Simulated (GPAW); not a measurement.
Runs of GPAW 26.7.0 on Pt. Symmetry: Fm-3m, No. 225, cubic system. Conventional cell: a = 3.922 Å, b = 3.922 Å, c = 3.922 Å, α = 90.00°, β = 90.00°, γ = 90.00°. Around Pt (site symmetry m-3m) lie 12 Pt at 2.77 Å. 

```tsv
task	level	potentials or basis	spin	cell	k mesh	band path	band points	spin axis theta (degrees)	spin axis phi (degrees)	eigensolver	pressure (GPa)	V0 of scaled cells (Å³/atom)	B0 (GPa)
band structure	mBEEF	GPAW PAW data sets (gpaw-data 1.2.1), pw	SOC, no magnetisation	as given	9 × 9 × 9	GXWKGLUWLK,UX	100	0	0	-	(a)	-	-
band structure	PW91	PAW data sets generated in the run's folder for this functional, pw	SOC, no magnetisation	as given	9 × 9 × 9	GXWKGLUWLK,UX	100	90	45	-	9.8	-	-
equation of state	revPBE+D4	the program's PAW data sets (release 1.2.1) made for this functional, pw	off	as given	9 × 9 × 9	-	-	-	-	-	-	15.07	(b)
equation of state	revPBE	the program's PAW data sets (release 1.2.1) made for this functional, pw	off	as given	9 × 9 × 9	-	-	-	-	-	-	15.81	235
relaxation of cell and atoms	RPBE+D4	the program's PAW data sets (release 1.2.1) made for this functional, pw	off	relaxed to 10 GPa	12 × 12 × 12	-	-	-	-	-	9.7	-	-
```

Alike in all rows: cutoff (eV) 600; smearing fermi-dirac 0.05 eV.

Problem. Estimate the missing entries.

Solution. (a) -7.3; (b) 278.

Caveats: spin-orbit coupling was added after a scalar SCF, so levels and gaps hold it while energy, forces, pressure and moments don't (some runs); the PAW data sets were made with another functional, which shifts forces and pressure a little (some runs); the real-space grid changes only in steps as the cell moves (some runs); pairwise dispersion overbinds metals, which lowers pressure and volume (some runs).

Runs at the PBE level aren't shown here.

Wall-clock times: PW91 band structure, 19 s; mBEEF band structure, 40 s; revPBE equation of state, 48 s; revPBE+D4 equation of state, 50 s; RPBE+D4 cell relaxation, 1.8 min. They ran on one thread of Arm Neoverse V1. This isn't a like-for-like benchmark. The hosts were shared with other jobs.
